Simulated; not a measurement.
**CaGeP2O8: do the settings matter for the field gradients?**

This input was run with an electronic-structure code:

```yaml
crystal:
  lattice:
    - [7.970725, -2.585664, 0.0]
    - [7.970725, 2.585664, 0.0]
    - [-3.540502, 0.0, 6.995257]
  atoms:
    - { symbol: Ca, position: [0.215549, 0.784451, 0.25] }
    - { symbol: Ca, position: [0.784451, 0.215549, 0.75] }
    - { symbol: Ge, position: [0.0, 0.5, 0.0] }
    - { symbol: Ge, position: [0.5, 0.0, 0.5] }
    - { symbol: P, position: [0.394766, 0.887846, 0.753158] }
    - { symbol: P, position: [0.112154, 0.605234, 0.746842] }
    - { symbol: P, position: [0.605234, 0.112154, 0.246842] }
    - { symbol: P, position: [0.887846, 0.394766, 0.253158] }
    - { symbol: O, position: [0.161376, 0.143809, 0.882479] }
    - { symbol: O, position: [0.856191, 0.838624, 0.617521] }
    - { symbol: O, position: [0.838624, 0.856191, 0.117521] }
    - { symbol: O, position: [0.143809, 0.161376, 0.382479] }
    - { symbol: O, position: [0.654733, 0.642613, 0.871759] }
    - { symbol: O, position: [0.357387, 0.345267, 0.628241] }
    - { symbol: O, position: [0.345267, 0.357387, 0.128241] }
    - { symbol: O, position: [0.642613, 0.654733, 0.371759] }
    - { symbol: O, position: [0.481062, 0.971123, 0.708639] }
    - { symbol: O, position: [0.028877, 0.518938, 0.791361] }
    - { symbol: O, position: [0.518938, 0.028877, 0.291361] }
    - { symbol: O, position: [0.971123, 0.481062, 0.208639] }
    - { symbol: O, position: [0.284256, 0.804292, 0.58677] }
    - { symbol: O, position: [0.195708, 0.715744, 0.91323] }
    - { symbol: O, position: [0.715744, 0.195708, 0.41323] }
    - { symbol: O, position: [0.804292, 0.284256, 0.08677] }
kpoints:
  mp_grid: { grid: [5, 5, 3] }
scf:
  occupations: { method: fermi_dirac, width: 0.02 }
  mixing: { algorithm: broyden, beta: 0.2 }
  algorithm: density_mixing
hamiltonian:
  xc: rpbe
  pseudopotentials: { kind: paw }
output:
  forces: true
  stress: true
  populations: true
  efg:
    quadrupole_moments_barn: { Ca: -0.0408, Ge: -0.196, O: -0.02558 }
    contact_densities: true
  write_density: true
  write_potential: true
  elf: true
  volumetric_format: npy
```

```sh
dft run input.yaml --threads 1 --pin off --max-ram 2560MiB --backend cpu --events-out ev --progress --plain --runs-dir out
```

It converged. Of its output the block on the nuclei alone is shown, without the SCF iterations, energies, forces and stress (one atom of each set):

```
--- PAW observables at the nuclei: V_zz in 10²¹ V/m², potentials from the cell's mean, atoms counted from 1 ---
  atom   1  Ca V_zz =    -3.463541   η = 0.7524   by run symmetry: allowed   C_q = +3.4169 MHz
            electrostatic potential = -2213.750513 V   contact ρ = 41283.074929 e/Å³
  atom   3  Ge V_zz =    -5.583058   η = 0.2515   by run symmetry: allowed   C_q = +26.4596 MHz
            electrostatic potential = -4318.055700 V   contact ρ = 210317.659428 e/Å³
  atom   5  P  V_zz =    -3.088715   η = 0.1359   by run symmetry: allowed
            electrostatic potential = -1489.705730 V   contact ρ = 16023.377695 e/Å³
  atom   9  O  V_zz =   +11.552647   η = 0.5562   by run symmetry: allowed   C_q = -7.1456 MHz
            electrostatic potential = -621.094053 V   contact ρ = 2160.124059 e/Å³
  atom  13  O  V_zz =   +11.444440   η = 0.5951   by run symmetry: allowed   C_q = -7.0786 MHz
            electrostatic potential = -621.082484 V   contact ρ = 2160.215435 e/Å³
  atom  17  O  V_zz =   +13.364736   η = 0.4519   by run symmetry: allowed   C_q = -8.2664 MHz
            electrostatic potential = -621.378185 V   contact ρ = 2159.711841 e/Å³
  atom  21  O  V_zz =    +8.130325   η = 0.3175   by run symmetry: allowed   C_q = -5.0288 MHz
            electrostatic potential = -622.137137 V   contact ρ = 2161.348878 e/Å³
```

Problem. Can these gradients be trusted, and how do they compare with a run on standard settings?

Solution. They agree with the standard run. Against the standard input the change is `scf.mixing.algorithm`: not typed → broyden; `scf.mixing.beta`: not typed → 0.2; `hamiltonian.xc`: pbe → rpbe; `scf.algorithm`: not typed → density_mixing. A site carries the number of its first atom; V_zz in 10²¹ V/m².

```csv
site,atom,V_zz standard,η standard,V_zz here,η here
Ca,1,-3.47,0.75,-3.46,0.75
Ge,3,-5.54,0.25,-5.58,0.25
P,5,-3.08,0.14,-3.09,0.14
O9,9,11.45,0.56,11.55,0.56
O13,13,11.34,0.60,11.44,0.60
O17,17,13.27,0.45,13.36,0.45
O21,21,8.01,0.32,8.13,0.32
```

The largest change of V_zz is on O21, from 8.01 to 8.13. In per cent, |V_zz| changes by 0 on Ca, +1 on Ge, 0 on P, +1 to +2 on O (all sites that start above 0.5). At these positions the changed run has forces up to 0.4 eV/Å, so its atoms aren't at their own equilibrium. Its pressure is 5 GPa, against 1 GPa in the reference run. SCF iterations: 7 and 10.

Run times: of two timed runs behind this (inputs of 24 atoms), the shorter took 44 s of wall time and the longer 51 s, on one thread of Intel Xeon 6975P-C (Granite Rapids). The hosts were shared, and the program was a development build.
